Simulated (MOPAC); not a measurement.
# PM7 on SnSe2: a test of settings

Which settings matter? One reference run, then one change at a time; some changes are unwise on purpose.

Method: PM7, atoms fixed, no spin polarisation, in MOPAC 23.2.5.

## 1. The system as given

It takes space group P-3m1 (No. 164, trigonal). The conventional cell has a = 3.825 Å, b = 3.825 Å, c = 6.227 Å, α = 90.00°, β = 90.00°, γ = 120.00°. Sn (site symmetry -3m) is surrounded by 6 Se at 2.71 Å. Se (site symmetry 3m) has 3 Sn at 2.71 Å in its first shell of neighbours.

Coordinates:

```cif
data_structure
_symmetry_space_group_name_H-M 'P 1'
_symmetry_Int_Tables_number 1
_cell_length_a 3.8252
_cell_length_b 3.8252
_cell_length_c 6.2271
_cell_angle_alpha 90.000
_cell_angle_beta 90.000
_cell_angle_gamma 120.000
_cell_volume 78.91
loop_
_atom_site_label
_atom_site_type_symbol
_atom_site_fract_x
_atom_site_fract_y
_atom_site_fract_z
_atom_site_occupancy
Sn1 Sn 0.00000 0.00000 0.00000 1
Se1 Se 0.33333 0.66667 0.25308 1
Se2 Se 0.66667 0.33333 0.74692 1
```

## 2. The reference run

The gap of PM6 and PM7 is a difference of Hartree-Fock-like orbital energies, with no screening; it often comes out too large, and it hangs on the parameters.

run.mop reads:

```
PM7 1SCF GRADIENTS AUX(PRECISION=6) THREADS=1
crystal as a cluster of 3x3x2 conventional cells

Sn 0.000000 1 0.000000 1 0.000000 1
Se 0.000000 1 2.208459 1 1.575919 1
Se 1.912582 1 1.104230 1 4.651137 1
Sn 0.000000 1 0.000000 1 6.227056 1
Se 0.000000 1 2.208459 1 7.802975 1
Se 1.912582 1 1.104230 1 10.878193 1
Sn -1.912582 1 3.312689 1 0.000000 1
Se -1.912582 1 5.521148 1 1.575919 1
Se 0.000000 1 4.416919 1 4.651137 1
Sn -1.912582 1 3.312689 1 6.227056 1
Se -1.912582 1 5.521148 1 7.802975 1
Se 0.000000 1 4.416919 1 10.878193 1
Sn -3.825164 1 6.625378 1 0.000000 1
Se -3.825164 1 8.833837 1 1.575919 1
Se -1.912582 1 7.729608 1 4.651137 1
Sn -3.825164 1 6.625378 1 6.227056 1
Se -3.825164 1 8.833837 1 7.802975 1
Se -1.912582 1 7.729608 1 10.878193 1
Sn 3.825164 1 -0.000000 1 0.000000 1
Se 3.825164 1 2.208459 1 1.575919 1
Se 5.737746 1 1.104230 1 4.651137 1
Sn 3.825164 1 -0.000000 1 6.227056 1
Se 3.825164 1 2.208459 1 7.802975 1
Se 5.737746 1 1.104230 1 10.878193 1
Sn 1.912582 1 3.312689 1 0.000000 1
Se 1.912582 1 5.521148 1 1.575919 1
Se 3.825164 1 4.416919 1 4.651137 1
Sn 1.912582 1 3.312689 1 6.227056 1
Se 1.912582 1 5.521148 1 7.802975 1
Se 3.825164 1 4.416919 1 10.878193 1
Sn 0.000000 1 6.625378 1 0.000000 1
Se 0.000000 1 8.833837 1 1.575919 1
Se 1.912582 1 7.729608 1 4.651137 1
Sn 0.000000 1 6.625378 1 6.227056 1
Se 0.000000 1 8.833837 1 7.802975 1
Se 1.912582 1 7.729608 1 10.878193 1
Sn 7.650328 1 -0.000000 1 0.000000 1
Se 7.650328 1 2.208459 1 1.575919 1
Se 9.562910 1 1.104230 1 4.651137 1
Sn 7.650328 1 -0.000000 1 6.227056 1
Se 7.650328 1 2.208459 1 7.802975 1
Se 9.562910 1 1.104230 1 10.878193 1
Sn 5.737746 1 3.312689 1 0.000000 1
Se 5.737746 1 5.521148 1 1.575919 1
Se 7.650328 1 4.416919 1 4.651137 1
Sn 5.737746 1 3.312689 1 6.227056 1
Se 5.737746 1 5.521148 1 7.802975 1
Se 7.650328 1 4.416919 1 10.878193 1
Sn 3.825164 1 6.625378 1 0.000000 1
Se 3.825164 1 8.833837 1 1.575919 1
Se 5.737746 1 7.729608 1 4.651137 1
Sn 3.825164 1 6.625378 1 6.227056 1
Se 3.825164 1 8.833837 1 7.802975 1
Se 5.737746 1 7.729608 1 10.878193 1
Tv 11.475492 1 -0.000000 1 0.000000 1
Tv -5.737746 1 9.938067 1 0.000000 1
Tv 0.000000 1 0.000000 1 12.454112 1
```

Command:

```sh
$ mopac run.mop
```

The program printed:

```text
be used
 *  1SCF       - DO 1 SCF AND THEN STOP
 *  THREADS=1  - MULTI-THREADING NOT USED
 *  T=         - A TIME OF 172800.0 SECONDS REQUESTED
 *  DUMP=N     - RESTART FILE WRITTEN EVERY 7200.0 SECONDS REQUESTED
 *  AUX        - OUTPUT AUXILIARY INFORMATION
 *  GRADIENTS  - ALL GRADIENTS TO BE PRINTED
 *******************************************************************************
PM7 1SCF GRADIENTS AUX(PRECISION=6) THREADS=1
 crystal as a cluster of 3x3x2 conventional cells

   ATOM   CHEMICAL          X               Y               Z
  NUMBER   SYMBOL      (ANGSTROMS)     (ANGSTROMS)     (ANGSTROMS)

     1      Sn          0.00000000  *   0.00000000  *   0.00000000  *
     2      Se          0.00000000  *   2.20845900  *   1.57591900  *
     3      Se          1.91258200  *   1.10423000  *   4.65113700  *
[... 53 lines of this table left out ...]
    57      Tv          0.00000000  *   0.00000000  *  12.45411200  *

                   THE SYSTEM IS A SOLID

                UNIT CELL TRANSLATION VECTORS

              X                Y              Z
    T1 =    11.4754920     -0.0000000      0.0000000
    T2 =    -5.7377460      9.9380670      0.0000000
    T3 =     0.0000000      0.0000000     12.4541120

          CARTESIAN COORDINATES

    NO.       ATOM           X           Y           Z

     1        Sn          0.0000      0.0000      0.0000
     2        Se          0.0000      2.2085      1.5759
     3        Se          1.9126      1.1042      4.6511
[... 50 lines of this table left out ...]
    54        Se          5.7377      7.7296     10.8782

 General Reference for PM7:
 "Optimization of Parameters for Semiempirical Methods VI: More Modifications to the
 NDDO Approximations and Re-optimization of Parameters", J. J. P. Stewart, J. Mol. Mod., 1:32, 19 (2013)

           Empirical Formula: Sn18 Se36  =    54 atoms

      RHF CALCULATION, NO. OF DOUBLY OCCUPIED LEVELS = 144

                   THE SYSTEM IS A SOLID

                UNIT CELL TRANSLATION VECTORS

              X                Y              Z
    T1 =    11.4754920     -0.0000000      0.0000000
    T2 =    -5.7377460      9.9380670      0.0000000
    T3 =     0.0000000      0.0000000     12.4541120

 -------------------------------------------------------------------------------
 PM7 1SCF GRADIENTS AUX(PRECISION=6) THREADS=1
 crystal as a cluster of 3x3x2 conventional cells

     1SCF WAS SPECIFIED, SO BFGS WAS NOT USED
     SCF FIELD WAS ACHIEVED

                              PM7 CALCULATION
                                                       MOPAC v23.2.5 Linux

          FINAL HEAT OF FORMATION =       -396.93629 KCAL/MOL =   -1660.78146 KJ/MOL
          H.o.F. per unit cell    =        -22.05202 KCAL, for 18 unit cells, unit cell = Sn1 Se2

          GRADIENT NORM           =        331.07843          =       45.05407 PER ATOM
          IONIZATION POTENTIAL    =          8.529199 EV
          HOMO LUMO ENERGIES (EV) =         -8.529 -4.287
          NO. OF FILLED LEVELS    =        144
          MOLECULAR WEIGHT        =       4978.9800         POINT GROUP:  C1

          VOLUME OF UNIT CELL     =       1420.319 CUBIC ANGSTROMS

          DENSITY                 =          5.821 GRAMS/CC
                              A   =         11.475 ANGSTROMS
                              B   =         11.475 ANGSTROMS
                              C   =         12.454 ANGSTROMS
                            ALPHA =         90.000 DEGREES
                            BETA  =         90.000 DEGREES
                            GAMMA =        120.000 DEGREES

           Pressure required to constrain translation vectors
           Tv(  55)  Pressure:   1.71 GPa
           Tv(  56)  Pressure:   1.72 GPa
           Tv(  57)  Pressure: -16.23 GPa

           Stress tensor in GPa using Voigt notation (xx, yy, zz, yz, xz, xy):
               -1.717    -1.720     8.465    -0.001     0.000    -0.000

          SCF CALCULATIONS        =          1

          WALL-CLOCK TIME         =      1.387 SECONDS
          COMPUTATION TIME        =      1.383 SECONDS

          LARGEST ATOMIC GRADIENTS

          Atom     Label                     Cartesian Gradients           Cartesian Coordinates       |Gradient|
                                           X          Y          Z        X          Y          Z

[... 6 lines left out ...]
       FINAL  POINT  AND  DERIVATIVES
[... 147 lines left out ...]
    146         49 Sn    CARTESIAN Y     6.625378      0.004399  KCAL/ANGSTROM
    147         49 Sn    CARTESIAN Z     0.000000     -0.001369  KCAL/ANGSTROM
    148         50 Se    CARTESIAN X     3.825164     -0.000029  KCAL/ANGSTROM
    149         50 Se    CARTESIAN Y     8.833837     -0.001784  KCAL/ANGSTROM
    150         50 Se    CARTESIAN Z     1.575919     28.671609  KCAL/ANGSTROM
    151         51 Se    CARTESIAN X     5.737746     -0.013672  KCAL/ANGSTROM
    152         51 Se    CARTESIAN Y     7.729608      0.003498  KCAL/ANGSTROM
    153         51 Se    CARTESIAN Z     4.651137    -28.676622  KCAL/ANGSTROM
    154         52 Sn    CARTESIAN X     3.825164     -0.006229  KCAL/ANGSTROM
    155         52 Sn    CARTESIAN Y     6.625378      0.003752  KCAL/ANGSTROM
    156         52 Sn    CARTESIAN Z     6.227056      0.003687  KCAL/ANGSTROM
    157         53 Se    CARTESIAN X     3.825164      0.001471  KCAL/ANGSTROM
    158         53 Se    CARTESIAN Y     8.833837     -0.002088  KCAL/ANGSTROM
    159         53 Se    CARTESIAN Z     7.802975     28.672018  KCAL/ANGSTROM
    160         54 Se    CARTESIAN X     5.737746     -0.011395  KCAL/ANGSTROM
    161         54 Se    CARTESIAN Y     7.729608      0.002636  KCAL/ANGSTROM
    162         54 Se    CARTESIAN Z    10.878193    -28.670986  KCAL/ANGSTROM
    163         55 Tv    CARTESIAN X    11.475492    -30.545175  KCAL/ANGSTROM
    164         55 Tv    CARTESIAN Y    -0.000000    -17.677603  KCAL/ANGSTROM
    165         55 Tv    CARTESIAN Z     0.000000     57.330787  KCAL/ANGSTROM
    166         56 Tv    CARTESIAN X    -5.737746     -0.019377  KCAL/ANGSTROM
    167         56 Tv    CARTESIAN Y     9.938067    -35.390212  KCAL/ANGSTROM
    168         56 Tv    CARTESIAN Z     0.000000    -57.354973  KCAL/ANGSTROM
    169         57 Tv    CARTESIAN X     0.000000     -0.013128  KCAL/ANGSTROM
    170         57 Tv    CARTESIAN Y     0.000000     -0.025853  KCAL/ANGSTROM
    171         57 Tv    CARTESIAN Z    12.454112    266.363340  KCAL/ANGSTROM

   ATOM   CHEMICAL          X               Y               Z
  NUMBER   SYMBOL      (ANGSTROMS)     (ANGSTROMS)     (ANGSTROMS)

     1      Sn          0.00000000  *   0.00000000  *   0.00000000  *
     2      Se          0.00000000  *   2.20845900  *   1.57591900  *
     3      Se          1.91258200  *   1.10423000  *   4.65113700  *
[... 53 lines of this table left out ...]
    57      Tv          0.00000000  *   0.00000000  *  12.45411200  *

                             CARTESIAN COORDINATES

   1   Sn        0.000000000     0.000000000     0.000000000
   2   Se        0.000000000     2.208459000     1.575919000
   3   Se        1.912582000     1.104230000     4.651137000
[... 50 lines of this table left out ...]
  54   Se        5.737746000     7.729608000    10.878193000

           Empirical Formula: Sn18 Se36  =    54 atoms

                  EIGENVALUES
 -25.68919 -25.68902 -25.68859 -25.68846 -25.68834 -25.68821 -25.63949 -25.63932
 -25.63891 -25.63878 -25.63868 -25.63852 -25.19050 -25.17118 -24.73804 -24.73769
 -24.73647 -24.73647 -24.71457 -24.71421 -24.71299 -24.71299 -24.66123 -24.57525
[... 23 lines of this table left out ...]
   0.27114   0.27124   0.27137   0.27153   0.77911   0.77918   0.85868   0.85875

              NET ATOMIC CHARGES AND DIPOLE CONTRIBUTIONS

  ATOM NO.   TYPE          CHARGE      No. of ELECS.   s-Pop       p-Pop
    1         Sn           1.084716        2.9153     0.81503     2.10026
    2         Se          -0.542455        6.5425     1.96823     4.57423
    3         Se          -0.542453        6.5425     1.96823     4.57423
[... 50 lines of this table left out ...]
   54         Se          -0.542360        6.5424     1.96823     4.57413

          ATOMIC ORBITAL ELECTRON POPULATIONS

     Atom    s        px        py        pz
    1 Sn   0.81503   0.74485   0.74501   0.61039
    2 Se   1.96823   1.52944   1.52912   1.51567
    3 Se   1.96823   1.52957   1.52908   1.51558
[... 50 lines of this table left out ...]
   54 Se   1.96823   1.52938   1.52912   1.51563

 **********************
 *                    *
 * JOB ENDED NORMALLY *
 *                    *
 **********************

 TOTAL JOB TIME:             1.41 SECONDS

 == MOPAC DONE ==
```

Run time: 1.6 s. Hardware: 1 thread of Arm Neoverse V2, shared host; peak memory 0.019 GiB.

Gap 4.24 eV. The 54 atoms of the cluster fold only a few k-points onto the zone centre, so gap and energy may not be converged in the cluster's size.

## 3. Change: method = PM6-D3H4

Changes to run.mop since step 2:

```diff
@@ -1,2 +1,2 @@
-PM7 1SCF GRADIENTS AUX(PRECISION=6) THREADS=1
+PM6-D3H4 1SCF GRADIENTS AUX(PRECISION=6) THREADS=1
 crystal as a cluster of 3x3x2 conventional cells
```

Command:

```sh
$ mopac run.mop
```

The program printed (excerpt; [...] marks lines left out):

```text
[...]
           Empirical Formula: Sn18 Se36  =    54 atoms
[...]
     SCF FIELD WAS ACHIEVED
[...]
                                                       MOPAC v23.2.5 Linux
          FINAL HEAT OF FORMATION =       -965.11377 KCAL/MOL =   -4038.03601 KJ/MOL
          H.o.F. per unit cell    =        -53.61743 KCAL, for 18 unit cells, unit cell = Sn1 Se2
          GRADIENT NORM           =        345.42625          =       47.00656 PER ATOM
          IONIZATION POTENTIAL    =          9.897067 EV
          HOMO LUMO ENERGIES (EV) =         -9.897 -5.843
          NO. OF FILLED LEVELS    =        144
          MOLECULAR WEIGHT        =       4978.9800         POINT GROUP:  C1
          VOLUME OF UNIT CELL     =       1420.319 CUBIC ANGSTROMS
          DENSITY                 =          5.821 GRAMS/CC
                              A   =         11.475 ANGSTROMS
                              B   =         11.475 ANGSTROMS
                              C   =         12.454 ANGSTROMS
[...]
              NET ATOMIC CHARGES AND DIPOLE CONTRIBUTIONS
  ATOM NO.   TYPE          CHARGE      No. of ELECS.   s-Pop       p-Pop
    1         Sn           0.910881        3.0891     1.23476     1.85436
    2         Se          -0.455505        6.4555     1.99888     4.45662
    3         Se          -0.455456        6.4555     1.99888     4.45657
    4         Sn           0.910877        3.0891     1.23477     1.85436
    5         Se          -0.455517        6.4555     1.99888     4.45663
    6         Se          -0.455448        6.4554     1.99888     4.45656
    7         Sn           0.910905        3.0891     1.23476     1.85434
    8         Se          -0.455367        6.4554     1.99888     4.45648
    9         Se          -0.455508        6.4555     1.99888     4.45662
   10         Sn           0.910900        3.0891     1.23476     1.85434
   11         Se          -0.455379        6.4554     1.99888     4.45650
   12         Se          -0.455499        6.4555     1.99888     4.45662
[...]
 * JOB ENDED NORMALLY *
[...]
```

It took 1.7 s on 1 thread of Arm Neoverse V2, shared host; peak memory 0.025 GiB.

Totals of another method or basis aren't compared here.

## 4. Change: method = MNDOD

Changes to run.mop since step 3:

```diff
@@ -1,2 +1,2 @@
-PM6-D3H4 1SCF GRADIENTS AUX(PRECISION=6) THREADS=1
+MNDOD 1SCF GRADIENTS AUX(PRECISION=6) THREADS=1
 crystal as a cluster of 3x3x2 conventional cells
```

Command:

```sh
$ mopac run.mop
```

The program printed:

```text
[... start of the log left out ...]
    46        Sn          5.7377      3.3127      6.2271
    47        Se          5.7377      5.5211      7.8030
    48        Se          7.6503      4.4169     10.8782
    49        Sn          3.8252      6.6254      0.0000
    50        Se          3.8252      8.8338      1.5759
    51        Se          5.7377      7.7296      4.6511
    52        Sn          3.8252      6.6254      6.2271
    53        Se          3.8252      8.8338      7.8030
    54        Se          5.7377      7.7296     10.8782

 DATA ARE NOT AVAILABLE FOR ELEMENT NO. 34
 DATA ARE NOT AVAILABLE FOR ELEMENT NO. 50

          SOME ELEMENTS HAVE BEEN SPECIFIED FOR WHICH
          NO PARAMETERS ARE AVAILABLE.  CALCULATION STOPPED.

          Parameters for some elements are missing

           Empirical Formula: Sn18 Se36  =    54 atoms

 ******************************************************************************
 *                                                                            *
 *     Error and normal termination messages reported in this calculation     *
 *                                                                            *
 * Parameters for some elements are missing                                   *
 * JOB ENDED NORMALLY                                                         *
 *                                                                            *
 ******************************************************************************

 TOTAL JOB TIME:             0.00 SECONDS

 == MOPAC DONE ==
```

Run time: 0.04 s. Hardware: 1 thread of Arm Neoverse V2, shared host; peak memory 0.014 GiB.

The program refused the job: «Parameters for some elements are missing».

[end of part 1 of 2]
